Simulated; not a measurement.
**Structure relaxation of HfH2**

The calculation used an electronic-structure code, DFT PBE, scalar-relativistic, plane waves, PAW. Cutoff 420 eV, Γ-centred k mesh, Gaussian smearing, no spin polarisation in the final step.

This is the end of a relaxation of cell and atoms.

```
CELL_PARAMETERS angstrom
-1.74689 1.74689 2.15092
1.74689 -1.74689 2.15092
1.74689 1.74689 -2.15092
ATOMIC_POSITIONS crystal
Hf 0.00000 0.00000 0.00000
H 0.75000 0.25000 0.50000
H 0.25000 0.75000 0.50000
```

Energies over the elements count from the elements' standard structures at the same level (H₂ as a molecule), with no empirical corrections.

(1) What space group does it have?

(2) What is its formation energy per atom?

(3) Is it a metal?

Results:

(1) I4/mmm (No. 139). Conventional cell: a = 3.494 Å, c = 4.302 Å. Hf is coordinated by 8 H at 2.05 Å; H has 4 Hf at 2.05 Å, 2 H at 2.15 Å and 4 H at 2.47 Å.

(2) -0.47 eV/atom.

(3) Yes, bands cross the Fermi level on the 18×18×18 mesh.

The final run used a 18×18×18 mesh on its 3-atom cell and 0.10 eV smearing. For metals, differences of a few meV/atom aren't resolved. Spin–orbit coupling is left out.

Cost: 2 runs of about 0.71 core-minutes in all, on Intel Xeon (Ice Lake) (shared hosts).